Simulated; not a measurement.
**Generalised stacking fault in ZnO**

Method: DFT r2SCAN, scalar-relativistic, plane waves, PAW. Settings: plane waves to 500 eV, k-mesh 9×9×3 (Γ-centred), Gaussian smearing 0.05 eV. No spin polarisation. Energies are free energies at this smearing, counted from the undisturbed cell; pressure is positive in compression.

Reference structure (relaxed at this level):

```
Zn O
1.0
    -1.61760   -2.80177    0.00000
     1.61760   -2.80177    0.00000
     0.00000    0.00000   10.42283
Zn O
4 4
Direct
  0.66667 0.66667 0.90512
  0.66667 0.66667 0.40512
  0.33333 0.33333 0.15512
  0.33333 0.33333 0.65512
  0.66667 0.66667 0.09493
  0.66667 0.66667 0.59493
  0.33333 0.33333 0.34493
  0.33333 0.33333 0.84493
```

The cut lies on the cell's a–b face, a (0 0 1) plane (indices in the standard cell, whose axes needn't be the Cartesian ones shown) of area 9.06 Å², between layers 1.98 Å apart. Vector c is tilted by f times 1·a + 0·b (length 3.235 Å) with the atoms' Cartesian places fixed: one unrelaxed fault a cell.

| f | γ (mJ/m²) | shear traction, the slope of γ along the slip (GPa) | gap on the mesh (eV) |
| --- | --- | --- | --- |
| 0.0000 | 0 | 0.0 | 1.24 |
| 0.1000 | 73 | 4.6 | 1.22 |
| 0.2000 | 305 | 9.6 | 1.18 |
| 0.3000 | ? | ? | 1.07 |
| 0.4000 | 1020 | 8.6 | 0.95 |
| 0.5000 | 1168 | 0.0 | 0.89 |

By symmetry 0.6000 repeats 0.4000, 0.8000 repeats 0.2000, 0.7000 repeats 0.3000, 0.9000 repeats 0.1000 in energy, with the opposite slope along the path.

Q: Give the withheld values.

A: γ (mJ/m²) at f = 0.3000: 668; shear traction, the slope of γ along the slip (GPa) at f = 0.3000: 12.1.

Cost: 6 runs of about 14 core-minutes in all, on Arm Neoverse V1 (shared hosts).